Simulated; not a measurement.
Bulk modulus against equilibrium volume per atom in crystals of space group F-43m

Results calculated with an electronic-structure code, not measured. Energy against volume at fixed shape and fractional coordinates by the named method, from the given cell, third-order Birch-Murnaghan fit where the minimum lies in the range, no spin or spin-orbit, a sheet repeats along a, b.

Settings of every row: method PBE; periodic directions 3; potentials PAW; wave cutoff 420 eV; smearing width 0 eV.

Limits: cells from prototypes or lists of computed structures, which needn't be the stable phases (YN, LaN, YP, LaP); cells and atoms come from relaxations with PBE.

Each row is one crystal in space group F-43m (No. 216) with 2 atoms in the cell and the same ratio of atoms; x is the equilibrium volume per atom, y the bulk modulus.

```
row  formula    k mesh  equilibrium volume per atom (Å³)  bulk modulus (GPa)
  1       BN  10x10x10                             5.953               371.6
  2      AlN     8x8x8                            10.672               192.8
  3      GaN     8x8x8                            11.761               172.1
  4       BP     8x8x8                            11.763               162.0
  5       YN     8x8x8                            18.387               112.3
  6      GaP     6x6x6                            20.871                77.0
  7      AlP     6x6x6                            20.893                   ?
  8      LaN     6x6x6                            22.105                86.2
  9       YP     6x6x6                            31.102                55.9
 10      LaP     6x6x6                            36.339                46.3
```

Question: what bulk modulus should AlP (row 7) have?

Worked estimate. Within a structure type the bulk modulus often falls roughly as a power of the volume, so take logarithms of both. The shown rows have ln x = 1.784, 2.368, 2.465, 2.465, 2.912, 3.038, 3.096, 3.437, 3.593 and ln y = 5.918, 5.262, 5.148, 5.088, 4.721, 4.344, 4.457, 4.024, 3.835. The means are 2.795 and 4.755; the sums about them are S_xx = 2.635 and S_xy = -3.029, so the exponent is -1.15, and the standard deviation about the line is 7 %. Row 7 has ln x = 3.039, so ln y = 4.755 − 1.15 × (3.039 − 2.795) = 4.474 and y = 87.7 GPa.

The calculation gave 82.7 GPa. The line lies 5.0 GPa too high, within two standard deviations. The line sums up these rows, a set chosen because a line describes it; it is no law, within this structure type or beyond it.

Timing: 50 timed runs behind this (PBE single point; inputs of 2 atoms) took 0.38 to 2 s of wall time each (median 0.55 s), on 2 threads of various Arm Neoverse processors. Launch command of the longest: `dft run input.yaml --threads 2 --pin off --max-ram 2764MiB --backend cpu --events-out ev --progress --plain --runs-dir out`. The hosts were shared, and the program was a development build.
